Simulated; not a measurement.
**LuB$_{2}$Os$_{3}$: all-electron results**

```xyz
6
Lattice="5.4550 0.0000 0.0000 -2.7275 4.7242 0.0000 0.0000 0.0000 3.0640" Properties=species:S:1:pos:R:3 pbc="T T T"
Lu    0.0000    0.0000    0.0000
B     0.0000    3.1494    0.0000
B     2.7275    1.5747    0.0000
Os    2.7275    0.0000    1.5320
Os    1.3638    2.3621    1.5320
Os   -1.3638    2.3621    1.5320
```

Atoms are numbered in the order listed.

The geometry is COD entry 1510750, unchecked; take it as a test cell.

Spin polarisation is left out, and whether a magnetic state lies lower isn't shown here.

Spin–orbit coupling is left out, though it moves levels of the heavy atoms by tenths of an eV or more.

All numbers are computed: DFT, PBE, all-electron LAPW, scalar-relativistic; DFT, PBE, PAW with the program's default frozen-core files, scalar-relativistic.

For LAPW: a Γ-centred 6×6×9 k mesh, Fermi–Dirac smearing of 0.08 eV, basis error target 1 meV/atom, no spin polarisation. PAW takes a cutoff of 420 eV at this cell. The runs share mesh, smearing and spin set-up. Values come from LAPW unless marked.

```
Pressure at this cell                                                                                                  : 3.14 GPa
Band gap                                                                                                               : none: with an odd electron count and no spin polarisation the bands can't all be full, a metal in this set-up (spin order or a larger cell could open a gap)
Stress xx, yy, zz (compression positive)                                                                               : 5.78, 5.78, -2.14 GPa
Density of states at the Fermi level (0.2 eV bin)                                                                      : 2.35 states/eV per cell
Löwdin charges (with 0.32 e of the cell spilling out of the atomic basis, so their sizes and signs hang on that basis) : Lu1 0.18, B2 -0.76, Os4 0.55 e
Bader charges (from the PAW run)                                                                                       : Lu1 +1.63, B2 -0.24, Os4 -0.38 e
Volume per atom                                                                                                        : 88.8 bohr³
```

Time and hardware: of two timed runs behind this (inputs of 6 atoms), the shorter took 37 s of wall time and the longer 3.8 min, on 2 threads of Arm Neoverse V1. Launch command: `dft run input.yaml --threads 2 --pin off --max-ram 6144MiB --backend cpu --events-out ev --progress --plain --runs-dir out`. The hosts were shared, and the program was a development build.
